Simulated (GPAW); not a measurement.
Runs of GPAW 26.7.0 on BAs. Symmetry: F-43m, No. 216, cubic system. Conventional cell: a = 4.777 Å, b = 4.777 Å, c = 4.777 Å, α = 90.00°, β = 90.00°, γ = 90.00°. As (site symmetry -43m) has 4 B at 2.07 Å as nearest neighbours. B (site symmetry -43m) has 4 As at 2.07 Å as nearest neighbours. 

```tsv
cell	target pressure	gap on the mesh (eV)	pressure (GPa)
relaxed to 2 GPa	2 GPa	1.07	2.0
relaxed	-	1.08	-0.2
relaxed to 30 GPa	30 GPa	(a)	29.7
relaxed to 5 GPa	5 GPa	1.05	5.1
relaxed to 10 GPa	10 GPa	(b)	10.0
relaxed to 20 GPa	20 GPa	0.97	19.9
```

Alike in all rows: task relaxation of cell and atoms; level PBEsol; potentials or basis PAW data sets generated in the run's folder for this functional, pw; no spin polarisation; k mesh 10 × 10 × 10; cutoff (eV) 800; smearing fermi-dirac 0.05 eV.

Question: Fill in the values left out.

Answer: (a) 0.92; (b) 1.02.

Caveats: the real-space grid changes only in steps as the cell moves.

A k mesh can miss the band edges, and the runs leave out spin-orbit coupling on As.

Time and hardware: 6 timed runs behind this (PBEsol cell relaxation; inputs of 2 atoms) took 47 s to 2 min of wall time each (median 1.8 min), on one thread of Intel Xeon at 2.5 GHz (Skylake/Cascade Lake). The hosts were shared, so the times are rough.
